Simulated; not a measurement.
## PH₆NO₄, one structure, two calculations

Cell: a Materials Project structure (computed, not necessarily an observed phase), taken as it stands.

Space group Fdd2 (No. 43); a = 10.5922, b = 10.6866, c = 7.7522 Å.

| site | Wyckoff | site symmetry | x | y | z |
| --- | --- | --- | --- | --- | --- |
| H1 | 16b | 1 | 0.8153 | 0.2021 | 0.1733 |
| H2 | 16b | 1 | 0.5479 | 0.4360 | 0.5752 |
| H9 | 16b | 1 | 0.4335 | 0.7915 | 0.6280 |
| P | 8a | ..2 | 0.2500 | 0.7500 | 0.7591 |
| N | 8a | ..2 | 0.7500 | 0.2500 | 0.2486 |
| O17 | 16b | 1 | 0.3662 | 0.7181 | 0.6372 |
| O18 | 16b | 1 | 0.5318 | 0.3824 | 0.1130 |

One atom of each set is listed; the run and its k-mesh use a cell of 24 atoms with edges of 6.60, 6.56, 7.52 Å.

First run. Computed with an electronic-structure code: DFT, PBE, plane waves and PAW, scalar-relativistic, 420 eV cutoff, Γ-centred 4×4×4 k-points, Fermi–Dirac smearing 0.02 eV.

```json
{"site": "H1", "V_zz (10²¹ V/m²)": "2.68", "η": "0.03"}
{"site": "H2", "V_zz (10²¹ V/m²)": "2.77", "η": "0.02"}
{"site": "H9", "V_zz (10²¹ V/m²)": "1.45", "η": "0.14"}
{"site": "P", "V_zz (10²¹ V/m²)": "-3.30", "η": "0.48"}
{"site": "N", "V_zz (10²¹ V/m²)": "0.27", "η": "0.27"}
{"site": "O17", "V_zz (10²¹ V/m²)": "10.33", "η": "0.81"}
{"site": "O18", "V_zz (10²¹ V/m²)": "8.69", "η": "0.35"}
```

Second run. The same atoms and settings, except that the functional is r2SCAN and the cutoff is 500 eV.

**Question.** Given the first result, estimate the second.

**Answer.** 

| site | V_zz | η | change of V_zz |
| --- | --- | --- | --- |
| H1 | 2.60 | 0.03 | -0.08 |
| H2 | 2.70 | 0.02 | -0.07 |
| H9 | 1.34 | 0.16 | -0.11 |
| P | -3.46 | 0.46 | -0.16 |
| N | 0.27 | 0.18 | 0.00 |
| O17 | 10.50 | 0.80 | +0.17 |
| O18 | 8.83 | 0.34 | +0.14 |

The largest change of V_zz is on O17, from 10.33 to 10.50. In per cent, |V_zz| changes by -8 to -3 on H, +5 on P, +2 on O (all sites that start above 0.5).

The lattice is static: at room temperature ammonium may turn and average the couplings of its hydrogen.
For the second run: The largest force is 0.6 eV/Å, so the atoms aren't at the calculated equilibrium and relaxing them would move these values.

Of two timed runs behind this (inputs of 24 atoms), the shorter needed 35 s of wall time and the longer 72 s, on one thread of Arm Neoverse V1. Launch command: `dft run input.yaml --threads 1 --pin off --max-ram 2560MiB --backend cpu --events-out ev --progress --plain --runs-dir out`. The hosts were shared, and the program was a development build.
